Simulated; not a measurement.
The system is NaFeAs.

```
As Fe Na
1.0
     3.87677    0.00000    0.00000
     0.00000    3.87677    0.00000
     0.00000    0.00000    7.32217
As Fe Na
2 2 2
Direct
  0.00000 0.50000 0.78628
  0.50000 0.00000 0.21372
  0.50000 0.50000 0.00000
  0.00000 0.00000 0.00000
  0.50000 0.00000 0.64282
  0.00000 0.50000 0.35718
```

The cell is a database's computed one.

```yaml
Program: an electronic-structure code
Task: relaxation of cell and atoms
Functional: PBE
Dispersion: D3(BJ)
Potentials_or_basis: built-in PAW
Cutoff: "420 eV (not typed: the program's choice for these potentials)"
k_mesh: 7 × 7 × 4
Occupations: fermi-dirac, width 0.05 eV
Spin: collinear spin, ferromagnetic start
Starting_moments: "[0.0, 0.0, 3.0, 3.0, 0.0, 0.0] μB"
```

At the start: volume 18.34 Å³/atom.

How do energy, volume and symmetry change on relaxing?

It ends after 8 steps and the volume is 16.71 Å³/atom (-8.9 %); space group P4/nmm (No. 129, to 0.05 Å); moment 2.54 μB per cell.

The path:
```csv
step,energy change (eV),largest force (eV/Å),volume (Å³)
1,0.0000,0.4821,110.05
2,-0.1584,0.4265,103.75
3,-0.1785,0.2504,96.75
4,-0.2424,0.0958,100.33
5,-0.2456,0.0211,100.52
6,-0.2462,0.0086,100.19
7,-0.2462,0.0020,100.28
8,-0.2443,0.0025,100.28
```

Final structure:
```cif
data_structure
_symmetry_space_group_name_H-M 'P 1'
_symmetry_Int_Tables_number 1
_cell_length_a 3.7452
_cell_length_b 3.7452
_cell_length_c 7.1495
_cell_angle_alpha 90.000
_cell_angle_beta 90.000
_cell_angle_gamma 90.000
_cell_volume 100.28
loop_
_atom_site_label
_atom_site_type_symbol
_atom_site_fract_x
_atom_site_fract_y
_atom_site_fract_z
_atom_site_occupancy
As1 As 0.00000 0.50000 0.79559 1
As2 As 0.50000 0.00000 0.20441 1
Fe1 Fe 0.50000 0.50000 0.00000 1
Fe2 Fe 0.00000 0.00000 0.00000 1
Na1 Na 0.50000 0.00000 0.64067 1
Na2 Na 0.00000 0.50000 0.35933 1
```

Caveat: the plane-wave basis is chosen anew once the cell has moved, so the energies of steps on either side of that aren't comparable; only a ferromagnetic start was run, and an antiferromagnetic order may lie lower in energy; pairwise dispersion overbinds metals, which lowers pressure and volume.

Run time: the PBE+D3(BJ) cell relaxation behind this (6 atoms in its input) took 2 min (wall time) on 2 threads of Arm Neoverse V1, with a peak memory of 0.59 GiB. Command: `dft run input.yaml --threads 2 --pin off --max-ram 5632MiB --backend cpu --events-out ev --progress --plain --runs-dir out`. The host was shared, and the program was a development build.
